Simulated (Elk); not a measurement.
## ZnAg: eigenvalues along the path

```
CELL_PARAMETERS angstrom
3.14234 0.00000 0.00000
0.00000 3.14234 0.00000
0.00000 0.00000 3.14234
ATOMIC_POSITIONS crystal
Zn 0.50000 0.50000 0.50000
Ag 0.00000 0.00000 0.00000
```

Atoms are numbered in the order listed.

Structure from Materials Project entry mp-1912 (possibly hypothetical), not relaxed further.

The calculation used DFT, PBE, all-electron APW+lo, Dirac cores, scalar-relativistic bands with second-variational spin-orbit coupling (Elk 11.2.3 with local patches).

The runs use a Γ-centred 9×9×9 k mesh, Fermi–Dirac smearing of 0.0272 eV, R·Kmax = 8 on the mean sphere radius, lmax = 10, no spin polarisation; no run of a second program bears this one out, and levels, gaps and moments can depend on Elk's basis and start; second-variational spin–orbit splittings of p shells run somewhat low.

Path points, in fractions of the reciprocal vectors: Γ (0.000, 0.000, 0.000), X (0.000, 0.500, 0.000), M (0.500, 0.500, 0.000), R (0.500, 0.500, 0.500). Levels in eV from the Fermi level, one of each degenerate spinor pair; bands 15 to 49, counted from the lowest band of the run. The gap is zero.

```
# k(1/Å) point b15 b17 b19 b21 b23 b25 b27 b29 b31 b33 b35 b37 b39 b41 b43 b45 b47 b49
0.000 Γ -9.69 -8.10 -8.10 -7.50 -7.50 -7.30 -5.66 -5.66 -4.54 -4.54 -4.23 4.99 5.41 5.41 10.38 10.99 10.99 20.19
0.333 - -9.23 -8.02 -7.99 -7.49 -7.47 -7.29 -5.73 -5.58 -4.75 -4.66 -4.36 2.54 5.89 6.17 10.74 10.98 14.25 18.11
0.667 - -8.10 -7.85 -7.68 -7.43 -7.41 -7.25 -5.90 -5.48 -5.06 -5.00 -4.50 -0.95 7.91 8.19 10.96 11.22 14.32 14.62
1.000 X -7.81 -7.76 -7.46 -7.37 -7.21 -6.69 -6.00 -5.41 -5.33 -5.18 -4.54 -2.73 10.37 10.59 10.94 11.23 11.64 11.99
1.250 - -7.84 -7.77 -7.52 -7.45 -7.31 -6.36 -5.97 -5.80 -5.18 -4.62 -4.45 -2.68 7.63 8.92 10.53 11.56 11.85 14.34
1.500 - -7.96 -7.92 -7.60 -7.53 -7.33 -6.28 -5.75 -5.37 -4.94 -4.57 -3.55 -2.50 4.79 5.86 10.66 12.13 12.91 14.06
1.750 - -8.10 -8.08 -7.73 -7.65 -7.17 -6.39 -5.46 -4.74 -4.70 -4.39 -2.47 -2.14 2.48 3.33 10.81 12.91 13.61 14.52
2.000 M -8.16 -8.14 -7.78 -7.70 -7.11 -6.40 -5.37 -4.67 -4.61 -4.05 -1.84 -1.72 1.36 2.16 10.88 13.35 13.48 15.89
2.353 - -8.09 -8.02 -7.70 -7.60 -7.23 -6.43 -5.54 -4.87 -4.71 -4.48 -3.88 -0.70 1.84 5.02 10.39 12.46 14.06 14.64
2.706 - -8.16 -7.89 -7.64 -7.56 -7.36 -7.13 -5.70 -5.44 -5.05 -4.85 -4.51 1.41 2.48 8.21 10.03 11.64 15.93 16.24
3.060 - -9.18 -8.01 -7.98 -7.50 -7.47 -7.28 -5.68 -5.60 -4.78 -4.66 -4.38 3.75 3.94 6.12 10.88 12.99 13.20 16.22
3.413 Γ -9.69 -8.10 -8.10 -7.50 -7.50 -7.30 -5.66 -5.66 -4.54 -4.54 -4.23 4.99 5.41 5.41 10.38 10.99 10.99 20.19
3.760 - -9.20 -8.00 -7.99 -7.51 -7.48 -7.28 -5.65 -5.64 -4.78 -4.63 -4.39 4.30 4.56 4.61 12.35 12.41 12.55 17.20
4.106 - -8.03 -7.83 -7.74 -7.51 -7.50 -7.29 -5.57 -5.44 -4.96 -4.82 -4.67 3.26 3.40 3.58 12.71 13.01 13.10 15.73
4.452 - -7.86 -7.80 -7.59 -7.41 -7.38 -6.79 -5.74 -5.43 -4.85 -4.67 -3.28 2.69 2.76 2.98 8.68 9.37 9.56 15.33
4.799 - -7.89 -7.82 -7.64 -7.24 -7.21 -6.46 -6.21 -6.01 -4.29 -4.25 -0.11 2.39 2.96 3.06 6.28 6.46 6.62 9.85
5.145 R -7.82 -7.82 -7.60 -7.09 -7.09 -6.51 -6.51 -6.25 -4.05 -4.05 1.61 3.73 4.15 4.15 4.64 4.64 4.65 6.31
5.428 - -7.87 -7.82 -7.63 -7.24 -7.15 -6.43 -6.30 -6.09 -4.26 -4.13 0.97 1.46 2.87 4.54 4.85 5.63 7.28 8.66
5.711 - -7.93 -7.81 -7.66 -7.43 -7.28 -6.33 -5.96 -5.70 -4.75 -4.37 -1.00 -0.81 3.96 5.49 5.96 6.29 10.67 12.76
5.993 - -7.91 -7.77 -7.64 -7.51 -7.38 -6.19 -5.85 -5.46 -5.31 -4.60 -2.82 -2.15 5.89 6.64 7.49 7.95 14.02 16.89
6.276 - -7.82 -7.76 -7.56 -7.45 -7.32 -6.31 -5.95 -5.78 -5.32 -4.61 -4.25 -2.64 8.27 8.40 9.44 10.13 13.70 14.08
6.559 X -7.81 -7.76 -7.46 -7.37 -7.21 -6.69 -6.00 -5.41 -5.33 -5.18 -4.54 -2.73 10.37 10.59 10.94 11.23 11.64 11.99
7.973 R -7.82 -7.82 -7.60 -7.09 -7.09 -6.51 -6.51 -6.25 -4.05 -4.05 1.61 3.73 4.15 4.15 4.64 4.64 4.65 6.31
8.306 - -7.88 -7.85 -7.65 -7.39 -7.09 -6.41 -6.19 -5.99 -4.41 -4.06 1.46 1.47 1.62 3.02 5.84 7.45 7.58 8.69
8.639 - -8.04 -7.98 -7.75 -7.70 -7.11 -6.39 -5.47 -5.21 -4.93 -4.07 -0.75 -0.62 1.37 2.34 8.63 10.88 11.01 12.82
8.973 M -8.16 -8.14 -7.78 -7.70 -7.11 -6.40 -5.37 -4.67 -4.61 -4.05 -1.84 -1.72 1.36 2.16 10.88 13.35 13.48 15.89
```

The Elk run behind this (2 atoms in its input) needed 3 min of wall time on one thread (processor not recorded). Launch command: `OMP_NUM_THREADS=1 elk`.
